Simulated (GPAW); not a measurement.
# Pb (P6_3/mmc) in GPAW: notebook

Aim: see how the results for Pb move with the level of theory and the settings. Levels: PBE, PBEsol. Tasks: relaxation of cell and atoms.

Everything below comes from runs of GPAW 26.7.0. Logs are shortened: lines on timing, memory, paths and dates and some standing lists are left out, and cuts for length are marked. The log counts tension as positive stress, the text compression.

### 1 The structure

Symmetry: P6_3/mmc, No. 194, hexagonal system. The conventional cell has a = 3.480 Å, b = 3.480 Å, c = 5.590 Å, α = 90.00°, β = 90.00°, γ = 120.00°. Around Pb (site symmetry -6m2) lie 12 Pb at 3.44 to 3.48 Å.

This isn't the form of Pb at room conditions, which is fcc.

### 2 Relaxation of cell and atoms, PBE

run.py

```python
from ase import Atoms
from ase.filters import FrechetCellFilter
from ase.io import write
from ase.optimize import BFGS
from gpaw import GPAW, PW

atoms = Atoms(['Pb', 'Pb'],
              cell=[[3.48, 0.0, 0.0],
                    [-1.74, 3.0137684052, 0.0],
                    [0.0, 0.0, 5.59]],
              scaled_positions=[[0.6666666667, 0.3333333333, 0.75],
                                [0.3333333333, 0.6666666667, 0.25]],
              pbc=True)

calc = GPAW(mode=PW(600),
            xc='PBE',
            kpts={'size': (7, 7, 4), 'gamma': True},
            occupations={'name': 'fermi-dirac', 'width': 0.05},
            nbands=24,
            convergence={'density': 1e-05, 'forces': 0.0001},
            maxiter=150,
            txt='gpaw.txt')
atoms.calc = calc
opt = BFGS(FrechetCellFilter(atoms), trajectory='relax.traj', logfile='-')
done = opt.run(fmax=0.02, steps=60)
calc.write('gs.gpw')
write('result.traj', atoms)
print('Converged:', done)
print('Cell:', atoms.cell.cellpar().round(4))
print('Volume:', round(atoms.get_volume(), 4))
print(atoms.get_scaled_positions().round(5))
```

Potentials or basis: GPAW PAW data sets (gpaw-data 1.2.1), pw.

Command:

```console
$ OMP_NUM_THREADS=1 python run.py
```

gpaw.txt:

```text
__  _  _
 | _ |_)|_||  |
 |__||  | ||/\| - 26.7.0

Input parameters:
  mode=PW(ecut=600.0),
  convergence={'density': 1e-05, 'forces': 0.0001},
  kpts=MonkhorstPack(size=(7, 7, 4), gamma=True),
  maxiter=150,
  nbands=24,
  occupations=Occupations(name='fermi-dirac', width=0.05),
  xc=XC(name='PBE')

Diagonalizing LCAO Hamiltonian
Converting LCAO to pw mode

           Pb

        Pb

Atoms  # Å, Bohr magnetons
|   | symbol |         x |        y |        z |    initial magnetic moments |
|---|--------|-----------|----------|----------|-----------------------------|
| 0 |     Pb |  1.740000 | 1.004589 | 4.192500 | ( 0.0000,  0.0000,  0.0000) |
| 1 |     Pb | -0.000000 | 2.009179 | 1.397500 | ( 0.0000,  0.0000,  0.0000) |

Unit cell  # Å
| periodic |         x |        y |        z |  lengths |     angles |
|----------|-----------|----------|----------|----------|------------|
|      yes |  3.480000 | 0.000000 | 0.000000 | 3.480000 |  90.000000 |
|      yes | -1.740000 | 3.013768 | 0.000000 | 3.480000 |  90.000000 |
|      yes |  0.000000 | 0.000000 | 5.590000 | 5.590000 | 120.000000 |

Number of symmetries: 12
Symmetry operations  # r_c * U_cc + t_c -> r_c
|    | kind |            matrix            |
|----|------|------------------------------|
|  0 |  σ   |  1, 1, 0,  0,-1, 0,  0, 0, 1 |
|  1 |  S6  |  1, 1, 0, -1, 0, 0,  0, 0,-1 |
|  2 |  E   |  1, 0, 0,  0, 1, 0,  0, 0, 1 |
|  3 |  C2  |  1, 0, 0, -1,-1, 0,  0, 0,-1 |
|  4 |  C2  |  0, 1, 0,  1, 0, 0,  0, 0,-1 |
|  5 |  C3  |  0, 1, 0, -1,-1, 0,  0, 0, 1 |
|  6 |  S6  |  0,-1, 0,  1, 1, 0,  0, 0,-1 |
|  7 |  σ   |  0,-1, 0, -1, 0, 0,  0, 0, 1 |
|  8 |  σ   | -1, 0, 0,  1, 1, 0,  0, 0, 1 |
[... 173 lines left out ...]
Stress tensor  # eV/Ang^3
|         x |         y |         z |
|-----------|-----------|-----------|
| -0.023900 | -0.000000 |  0.000000 |
| -0.000000 | -0.023900 | -0.000000 |
|  0.000000 | -0.000000 | -0.018193 |

Forces  # eV/Ang
|       x |        y |        z |
|---------|----------|----------|
| 0.00000 |  0.00000 |  0.00003 |  # Pb   0
| 0.00000 | -0.00000 | -0.00003 |  # Pb   1

Interpolating wave functions to new cell

           Pb

        Pb

Atoms  # Å, Bohr magnetons
|   | symbol |         x |        y |        z |    initial magnetic moments |
|---|--------|-----------|----------|----------|-----------------------------|
| 0 |     Pb |  1.748729 | 1.009629 | 4.208501 | ( 0.0000,  0.0000,  0.0000) |
| 1 |     Pb | -0.000000 | 2.019259 | 1.402833 | ( 0.0000,  0.0000,  0.0000) |

Unit cell  # Å
| periodic |         x |        y |        z |  lengths |     angles |
|----------|-----------|----------|----------|----------|------------|
|      yes |  3.497459 | 0.000000 | 0.000000 | 3.497459 |  90.000000 |
|      yes | -1.748729 | 3.028888 | 0.000000 | 3.497459 |  90.000000 |
|      yes | -0.000000 | 0.000000 | 5.611335 | 5.611335 | 120.000000 |

[... 403 lines left out ...]
Stress tensor  # eV/Ang^3
|         x |         y |         z |
|-----------|-----------|-----------|
| -0.002304 |  0.000000 |  0.000000 |
|  0.000000 | -0.002304 |  0.000000 |
|  0.000000 |  0.000000 | -0.000071 |

Forces  # eV/Ang
|       x |       y |        z |
|---------|---------|----------|
| 0.00000 | 0.00000 |  0.00001 |  # Pb   0
| 0.00000 | 0.00000 | -0.00001 |  # Pb   1

Interpolating wave functions to new cell

           Pb
[... 142 lines left out ...]
SCF iterations
|iter     | |      energy | eigst |  dens |force |
|---------|-|-------------|-------|-------|------|
|iter:   1| |   -7.599528 | -2.08 |       |      |
|iter:   2| |   -7.598932 | -4.01 | -2.43 |      |
|iter:   3| |   -7.595988c| -3.80 | -2.47 |      |
|iter:   4| |   -7.596004c| -4.82 | -3.14 |      |
|iter:   5| |   -7.596054c| -4.95 | -3.46 |      |
|iter:   6| |   -7.596055c| -6.93 | -4.36 |      |
|iter:   7| |   -7.596055c| -8.10c| -4.90 |      |
|iter:   8| |   -7.596055c| -8.88c| -5.56c|      |
|iter:   9| |   -7.596055c| -9.55c| -5.98c|-3.60 |
|iter:  10| |   -7.596055c|-10.23c| -6.62c|-5.26c|

Converged in 10 steps
Energy contributions relative to reference atoms: (reference = -1134548.926728)

Energy contributions:
  Kinetic:          15.080166
  Coulomb:         -15.554443
  Zero:              0.005457
  External:          0.000000
  Xc:               -7.122767
  Entropy:          -0.008936
  Spinorbit:         0.000000
  ----------------------------
  Free energy:      -7.600522
  Extrapolated:     -7.596055
[... 31 lines left out ...]
Stress tensor  # eV/Ang^3
|         x |         y |         z |
|-----------|-----------|-----------|
| -0.000712 |  0.000000 |  0.000000 |
|  0.000000 | -0.000712 | -0.000000 |
|  0.000000 | -0.000000 |  0.001210 |

Forces  # eV/Ang
|       x |       y |        z |
|---------|---------|----------|
| 0.00000 | 0.00000 |  0.00002 |  # Pb   0
| 0.00000 | 0.00000 | -0.00002 |  # Pb   1

Interpolating wave functions to new cell

           Pb
[... 219 lines left out ...]
Atoms  # Å, Bohr magnetons
|   | symbol |         x |        y |        z |    initial magnetic moments |
|---|--------|-----------|----------|----------|-----------------------------|
| 0 |     Pb |  1.789149 | 1.032966 | 4.270169 | ( 0.0000,  0.0000,  0.0000) |
| 1 |     Pb | -0.000000 | 2.065932 | 1.423386 | ( 0.0000,  0.0000,  0.0000) |

Unit cell  # Å
| periodic |         x |        y |         z |  lengths |     angles |
|----------|-----------|----------|-----------|----------|------------|
|      yes |  3.578298 | 0.000000 | -0.000000 | 3.578298 |  90.000000 |
|      yes | -1.789149 | 3.098897 | -0.000000 | 3.578298 |  90.000000 |
|      yes |  0.000000 | 0.000000 |  5.693554 | 5.693554 | 120.000000 |

Number of symmetries: 12
Symmetry operations  # r_c * U_cc + t_c -> r_c
|    | kind |            matrix            |
|----|------|------------------------------|
|  0 |  σ   |  1, 1, 0,  0,-1, 0,  0, 0, 1 |
|  1 |  S6  |  1, 1, 0, -1, 0, 0,  0, 0,-1 |
|  2 |  E   |  1, 0, 0,  0, 1, 0,  0, 0, 1 |
|  3 |  C2  |  1, 0, 0, -1,-1, 0,  0, 0,-1 |
|  4 |  C2  |  0, 1, 0,  1, 0, 0,  0, 0,-1 |
|  5 |  C3  |  0, 1, 0, -1,-1, 0,  0, 0, 1 |
|  6 |  S6  |  0,-1, 0,  1, 1, 0,  0, 0,-1 |
|  7 |  σ   |  0,-1, 0, -1, 0, 0,  0, 0, 1 |
|  8 |  σ   | -1, 0, 0,  1, 1, 0,  0, 0, 1 |
[... 169 lines left out ...]
No gap
No difference between direct/indirect transitions

Stress tensor  # eV/Ang^3
|         x |         y |        z |
|-----------|-----------|----------|
|  0.000067 | -0.000000 | 0.000000 |
| -0.000000 |  0.000067 | 0.000000 |
|  0.000000 |  0.000000 | 0.001230 |

Forces  # eV/Ang
|        x |        y |        z |
|----------|----------|----------|
| -0.00000 | -0.00000 |  0.00002 |  # Pb   0
|  0.00000 |  0.00000 | -0.00002 |  # Pb   1
[... 418 lines left out ...]
No gap
No difference between direct/indirect transitions

Stress tensor  # eV/Ang^3
|        x |         y |        z |
|----------|-----------|----------|
| 0.000183 | -0.000000 | 0.000000 |
| 0.000000 |  0.000183 | 0.000000 |
| 0.000000 |  0.000000 | 0.000183 |

Forces  # eV/Ang
|        x |        y |        z |
|----------|----------|----------|
| -0.00000 |  0.00000 |  0.00002 |  # Pb   0
|  0.00000 | -0.00000 | -0.00002 |  # Pb   1

# Writing to gs.gpw (mode='')
```

It took 4.8 min on 1 thread of Arm Neoverse N1, shared host; peak memory 0.28 GiB.

What came out:

- Free energy: -7.6008 eV
- Relaxed volume: 31.54 Å³/atom
- Relaxed cell: a = 3.581 Å, b = 3.581 Å, c = 5.678 Å, α = 90.00°, β = 90.00°, γ = 120.00°
- Space group after relaxing (to 0.05 Å): P6_3/mmc (No. 194)
- Energy gained by relaxing: 22.4 meV/atom
- Ionic steps: 8
- Pressure after relaxing: 0.0 GPa
- Band gap on the k mesh: none (metal or under the smearing width)

Step by step:
```csv
step,energy change (eV),largest force (eV/Å),pressure (GPa),volume (Å³)
1,0.0000,0.0000,3.52,58.63
2,-0.0161,0.0000,2.74,59.44
3,-0.0443,0.0000,0.25,62.62
4,-0.0445,0.0000,0.01,62.99
5,-0.0446,0.0000,-0.03,63.06
6,-0.0446,0.0000,-0.07,63.13
7,-0.0447,0.0000,-0.07,63.14
8,-0.0448,0.0000,-0.03,63.08
```

Final structure:
```
CELL_PARAMETERS angstrom
3.58147 0.00000 0.00000
-1.79074 3.10165 0.00000
0.00000 0.00000 5.67831
ATOMIC_POSITIONS crystal
Pb 0.66667 0.33333 0.75000
Pb 0.33333 0.66667 0.25000
```

Levels at points of the mesh, in eV from the Fermi level:
```csv
k point,band 11,band 12,band 13,band 14,band 15,band 16,band 17,band 18
"(0.00, 0.00, 0.00)",-11.57,-7.90,-4.09,4.87,4.87,6.65,6.65,7.54
"(0.00, 0.00, 0.50)",-10.36,-10.36,0.88,0.88,5.72,5.72,5.72,5.72
```

Caveat: the real-space grid changes only in steps as the cell moves. The run has no spin-orbit coupling, so splittings on Pb are missing.

### 3 Relaxation of cell and atoms, PBEsol, target pressure 5 GPa, at which the enthalpy is minimised

run.py

```python
from ase.filters import FrechetCellFilter
from ase.io import read, write
from ase.optimize import BFGS
from ase.units import GPa
from gpaw import GPAW, PW, setup_paths

setup_paths.insert(0, '.')

atoms = read('Pb.xyz')

calc = GPAW(mode=PW(600),
            xc='PBEsol',
            kpts={'size': (9, 9, 5), 'gamma': True},
            occupations={'name': 'fermi-dirac', 'width': 0.05},
            nbands=24,
            convergence={'density': 1e-05, 'forces': 0.0001},
            maxiter=150,
            txt='gpaw.txt')
atoms.calc = calc
opt = BFGS(FrechetCellFilter(atoms, scalar_pressure=5 * GPa), trajectory='relax.traj', logfile='-')
done = opt.run(fmax=0.02, steps=60)
calc.write('gs.gpw')
write('result.traj', atoms)
print('Converged:', done)
print('Cell:', atoms.cell.cellpar().round(4))
print('Volume:', round(atoms.get_volume(), 4))
print(atoms.get_scaled_positions().round(5))
```

Pb.xyz

```xyz
2
Lattice="3.4800000000 0.0000000000 0.0000000000 -1.7400000000 3.0137684052 0.0000000000 0.0000000000 0.0000000000 5.5900000000" Properties=species:S:1:pos:R:3 pbc="T T T"
Pb     1.7400000002      1.0045894683      4.1925000000
Pb    -0.0000000002      2.0091789369      1.3975000000
```

Potentials or basis: PAW data sets generated in the run's folder for this functional, pw.

Command:

```console
$ gpaw-setup -f PBEsol Pb
$ OMP_NUM_THREADS=1 python run.py
```

Run time: 3.5 min. Hardware: 1 thread of Arm Neoverse V1, shared host; peak memory 0.37 GiB.

The run converged. Its results:

* Free energy: -8.4134 eV
* Relaxed volume: 27.32 Å³/atom
* Relaxed cell: a = 3.335 Å, b = 3.335 Å, c = 5.670 Å, α = 90.00°, β = 90.00°, γ = 120.00°
* Space group after relaxing (to 0.05 Å): P6_3/mmc (No. 194)
* Energy change on relaxing (the enthalpy is what falls): +18.5 meV/atom
* Ionic steps: 7
* Pressure after relaxing: 5.0 GPa
* Band gap on the k mesh: none (metal or under the smearing width)

The path:
```csv
step,energy change (eV),largest force (eV/Å),pressure (GPa),volume (Å³)
1,0.0000,0.0000,0.75,58.63
2,0.0015,0.0000,1.58,57.66
3,0.0868,0.0000,6.72,53.37
4,0.0534,0.0000,5.41,54.28
5,0.0473,0.0000,5.21,54.43
6,0.0349,0.0000,4.86,54.70
7,0.0370,0.0000,4.95,54.63
```

Final structure:
```xyz
2
Lattice="3.3354 0.0000 0.0000 -1.6677 2.8885 0.0000 0.0000 0.0000 5.6705" Properties=species:S:1:pos:R:3 pbc="T T T"
Pb    1.6677    0.9628    4.2529
Pb    0.0000    1.9257    1.4176
```

Levels at points of the mesh, in eV from the Fermi level:
| k point | band 10 | band 11 | band 12 | band 13 | band 14 | band 15 | band 16 | band 17 | band 18 | band 19 |
| --- | --- | --- | --- | --- | --- | --- | --- | --- | --- | --- |
| (0.00, 0.00, 0.00) | -16.58 | -12.30 | -8.38 | -4.69 | 6.82 | 6.82 | 7.63 | 8.70 | 8.70 | 9.74 |

Caveat: the real-space grid changes only in steps as the cell moves. The run has no spin-orbit coupling, so splittings on Pb are missing.
